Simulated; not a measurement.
## SrMn2As2: which magnetic state is lowest?

These are results of DFT PBE, scalar-relativistic, plane waves, PAW, not measurements.

```cif
data_structure
_symmetry_space_group_name_H-M 'P 1'
_symmetry_Int_Tables_number 1
_cell_length_a 4.0763
_cell_length_b 4.0763
_cell_length_c 7.3515
_cell_angle_alpha 90.000
_cell_angle_beta 90.000
_cell_angle_gamma 120.000
_cell_volume 105.79
loop_
_atom_site_label
_atom_site_type_symbol
_atom_site_fract_x
_atom_site_fract_y
_atom_site_fract_z
_atom_site_occupancy
Sr1 Sr 0.00000 0.00000 0.00000 1
Mn1 Mn 0.66667 0.33333 0.38768 1
Mn2 Mn 0.33333 0.66667 0.61232 1
As1 As 0.66667 0.33333 0.71796 1
As2 As 0.33333 0.66667 0.28204 1
```

```json
{
 "plane-wave cutoff": "420 eV",
 "Γ-centred k-mesh": "12×12×6",
 "occupation rule": "Gaussian smearing, 0.1 eV",
 "list of starting moments (μB, in atom order)": "0 4 4 0 0",
 "check for lower electronic states after the SCF": "off"
}
```

Each order was relaxed in cell and atoms. Site moments are spin moments in atom-centred spheres that scale with the neighbour distance. The states are those that the runs reached from these starts; a lower one can exist. No antiferromagnetic start is among these.

Task: Starts tried: no spin; ferromagnetic. Which state comes out lowest, and what are the moments?

Result: The lowest state is ferromagnetic, reached from the start “ferromagnetic”, with site moments (μB) Mn +2.65 (×2), As -0.09 (×2).

| start | ends | energy above lowest (meV/atom) | site moments (μB) | gap on mesh (eV) | volume (Å³/atom) |
| --- | --- | --- | --- | --- | --- |
| no spin | non-magnetic | 155 | none over 0.05 | metal | 19.46 |
| ferromagnetic | ferromagnetic | 0.00 | Mn +2.65 (×2), As -0.09 (×2) | metal | 20.91 |

Cost: 2 runs of about 8.3 core-minutes in all, on Intel Xeon Platinum 8259CL (Skylake/Cascade Lake) (shared hosts).